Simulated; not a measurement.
MgCu2: enthalpy against pressure

MgCu2, Fd-3m, a = 6.958 Å. The structure is a COD entry; whether it is the stable form wasn't checked. The program: r2SCAN, PAW, 500 eV, Γ-centred 10×10×10 mesh on 6 atoms, Gaussian smearing 0.10 eV; no spin polarisation. Cell and atoms are relaxed at each pressure, and no other structure is tried, so the rows at high pressure may lie past a change of phase. y is the enthalpy over the state at zero pressure; there V0 = 14.037 Å³/atom. The pressures are the targets, met within 0.04 GPa.

| P (GPa) | y (eV/atom) |
| --- | --- |
| -1.0 | -0.0881 |
| 0.0 | 0.0000 |
| 1.0 | 0.0872 |
| 4.0 | 0.3442 |
| 12.0 | ? |
| 25.0 | 2.0006 |
| 50.0 | 3.7643 |
| 90.0 | 6.3089 |

Question: Fit y = c1 P + c2 P² + c3 P³ to the other rows, say what c1 and c2 mean, and predict the missing value.

Answer: Least squares on the rows shown. y = 0.086146 P − 0.00026645 P² + 9.7957×10⁻⁷ P³. Since dH/dP = V, c1 is V0: 0.086146 eV/GPa × 160.2 = 13.801 Å³ against 14.037; c2 = −V0/(2B0) gives B0 = 162 GPa, where a Birch–Murnaghan fit to the volumes of the same runs (not shown) gives 104 GPa: a cubic over this range folds the higher terms into c2. At P = 12.0 the fit asked for gives 0.9971 eV/atom. The run gave 1.0009 eV/atom, so the fit is 0.0038 eV/atom too low, within twice the rms miss on the fitted rows (0.0020 eV/atom).

Cost: 8 of the runs behind this (inputs of 6 atoms) needed 64 s to 2.2 min of wall time each (median 1.8 min), on one thread of Arm Neoverse V1 or Arm Neoverse V2. For example: r2SCAN cell relaxation, 2.1 min. Launch command: `dft run input.yaml --threads 1 --pin off --max-ram 2560MiB --backend cpu --events-out ev --progress --plain --runs-dir out`. The hosts were shared, so the times are rough. The program was a development build.
